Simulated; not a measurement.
ScAl: how the free axis answers a strain

ScAl, Pm-3m, a = 3.379 Å. The structure is a Materials Project entry; whether it is the stable form wasn't checked. The program: PBE, PAW, 420 eV, Γ-centred 12×12×12 mesh on 2 atoms, Gaussian smearing 0.10 eV; no spin polarisation. Series: uniaxial strain along c, with a, b and atoms relaxed; x is the strain in per cent. y is the change of a in per cent of 3.379 Å.

```tsv
x (%)	y (%)
-6.0	2.60
-4.0	1.73
-2.0	?
0.0	0.00
2.0	-0.85
4.0	-1.68
6.0	-2.62
```

Task: Fit y = c1 x + c2 x² to the other rows, say what c1 measures, and predict the missing y.

Result: Least squares on the rows shown. y = −0.4320 x + 4.369×10⁻⁵ x². So −c1 = 0.432 is Poisson's ratio for this pair of axes. At x = -2.0 the fit asked for gives 0.86 %. The run gave 0.87 %, so the fit is 0.01 % too low, within the rms miss on the fitted rows (0.03 %).

Wall times with 2 atoms in the input, where recorded: PBE single point, 1.9 s; PBE cell relaxation (6 runs), 19 to 20 s each. They ran on one thread (processor not recorded). Each time covers all that its run computed. The program was a development build.
